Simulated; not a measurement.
Trends among crystals of one structure type (P6_3/mmc)

All 3 crystals share space group P6_3/mmc (No. 194) and the same kinds of sites, 2 atoms in the primitive cell. They are database entries and needn't be the stable phases. The set is a selection: crystals with an unstable lattice, a very soft shear in a metal or doubtful stress slopes were left out. Cells are relaxed by PAW under the functional.

Quantity: elastic moduli (Hill averages, relaxed ions; θ_D from sound speeds over directions). Level: r²SCAN, all-electron LAPW, scalar-relativistic.

```json
{"crystal": "Ag", "cell (conventional)": "a = 2.903, c = 4.751 Å", "k mesh": "16×16×10", "smearing (eV)": "0.10", "B (GPa)": "103", "G (GPa)": "29.6", "C11 (GPa)": "144", "C33 (GPa)": "164", "C44 (GPa)": "26.0", "ν": "0.368", "θ_D (K)": "218"}
{"crystal": "Sr", "cell (conventional)": "a = 4.307, c = 7.114 Å", "k mesh": "12×12×6", "smearing (eV)": "0.05", "B (GPa)": "12.1", "G (GPa)": "6.4", "C11 (GPa)": "20.6", "C33 (GPa)": "31.1", "C44 (GPa)": "5.4", "ν": "0.276", "θ_D (K)": "134"}
{"crystal": "Zr", "cell (conventional)": "a = 3.244, c = 5.156 Å", "k mesh": "16×16×10", "smearing (eV)": "0.05", "B (GPa)": "?", "G (GPa)": "?", "C11 (GPa)": "?", "C33 (GPa)": "?", "C44 (GPa)": "?", "ν": "?", "θ_D (K)": "?"}
```

Task: What did the calculation give for Zr?

Result: B = 95.4 GPa, G = 40.9 GPa, C11 = 153 GPa, C33 = 173 GPa, C44 = 33.8 GPa, ν = 0.312, θ_D = 292 K.

Known limits: responses of metals move with mesh and smearing; elastic stability says nothing of phonons or of other phases.

Timing: 3 timed runs behind this (r2SCAN elastic-constant; inputs of 2 atoms) needed 8.4 to 68 min of wall time each, on one thread of Arm Neoverse V1 or Arm Neoverse V2. Launch command: `dft run input.yaml --threads 1 --pin off --max-ram 2560MiB --backend cpu --events-out ev --progress --plain --runs-dir out`. The hosts were shared with other jobs. The program was a development build.
